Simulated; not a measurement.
Crystal: YSb.

```
Sb Y
1.0
     0.00000    3.09500    3.09500
     3.09500    0.00000    3.09500
     3.09500    3.09500    0.00000
Sb Y
1 1
Cartesian
  0.0000 0.0000 0.0000
  3.0950 3.0950 3.0950
```

Base run:

- Program: an electronic-structure code
- Functional: PBEsol
- Potentials or basis: all-electron LAPW, scalar-relativistic
- Cutoff: 182 eV (chosen from the basis error)
- Basis error allowed: 0.001 eV/atom
- k mesh: 8 × 8 × 8
- Occupations: fermi-dirac, width 0.05 eV
- Spin: no spin polarisation
- Hubbard terms: Y d U = 8 eV

Its results: band gap on the k mesh 1.53 eV, indirect (least direct gap 1.99 eV); pressure 9.4 GPa.

Task: The run is repeated on the same cell with these changes: hubbard terms from Y d U = 8 eV to Y d U = 4 eV. What comes out?

Result: Band gap on the k mesh none (metal or under the smearing width); pressure 3.4 GPa.

Caveats: U is the effective U less J, on atomic orbitals that reach past the spheres; the U is typed as a test and isn't derived for this compound; spin-orbit coupling is left out, which moves the levels of the heavy elements (some runs); U without spin polarisation on a metal has little footing (some runs).

A k mesh can miss the band edges.

Cost: two timed runs behind this (inputs of 2 atoms) took 5.2 s of wall time each, on one thread of Intel Xeon 6975P-C (Granite Rapids). Launch command: `dft run input.yaml --threads 1 --pin off --max-ram 3072MiB --backend cpu --events-out ev --progress --plain --runs-dir out`. The hosts were shared, so the times are rough. The program was a development build.
